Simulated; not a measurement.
The system is Y2BiO2.

```
Bi Y O
1.0
    -1.93561    1.93561    6.73631
     1.93561   -1.93561    6.73631
     1.93561    1.93561   -6.73631
Bi Y O
1 2 2
Direct
  0.00000 0.00000 0.00000
  0.33158 0.33158 0.00000
  0.66842 0.66842 0.00000
  0.25000 0.75000 0.50000
  0.75000 0.25000 0.50000
```

The cell comes from a database or a generator and needn't be the stable form of this composition.

```yaml
Program: an electronic-structure code
Task: single point
Functional: PBE
Potentials_or_basis: built-in PAW
Cutoff: "420 eV (not typed: the program's choice for these potentials)"
k_mesh: 10 × 10 × 10
Occupations: fermi-dirac, width 0.05 eV
Spin: no spin polarisation
```

On this cell: pressure 1.2 GPa; largest force 0.048 eV/Å; band gap on the k mesh none (metal or under the smearing width).

The same run follows on a disturbed copy (atoms moved at random, drawn with an rms of 0.05 Å):

```xyz
5
Lattice="-1.9356 1.9356 6.7363 1.9356 -1.9356 6.7363 1.9356 1.9356 -6.7363" Properties=species:S:1:pos:R:3 pbc="T T T"
Bi    0.0171    0.0233    0.0271
Y    -0.0283    0.0601    4.4688
Y    -0.0011   -0.0015    9.0422
O     1.9087   -0.0078    3.3110
O    -0.0185    1.9595    3.3695
```

Problem. What does the disturbed cell give?

Solution. The energy (extrapolated to zero smearing) moves by +10.6 meV/atom; pressure 2.1 GPa; largest force 0.819 eV/Å; band gap on the k mesh none (metal or under the smearing width).

Forces on the atoms (eV/Å):
```
Bi  -0.051 -0.011 -0.195
Y    0.066 -0.390  0.055
Y   -0.171  0.066 -0.798
O    0.080  0.314  0.682
O    0.076  0.021  0.257
```

Stress tensor (GPa, compression positive):
```
 1.65 -0.02  0.38
-0.02  2.80 -0.79
 0.38 -0.79  1.87
```

Caveats: spin-orbit coupling is left out, which moves the levels of the heavy elements; an odd number of electrons without spin polarisation forces a metal; a magnetic or distorted state may lie lower.

Run times: of two timed runs behind this (PBE single point; inputs of 5 atoms), the shorter needed 7 s of wall time and the longer 58 s, on 2 threads of Intel Xeon 6975P-C (Granite Rapids). Launch command: `dft run input.yaml --threads 2 --pin off --max-ram 5120MiB --backend cpu --events-out ev --progress --plain --runs-dir out`. The hosts were shared with other jobs. The program was a development build.
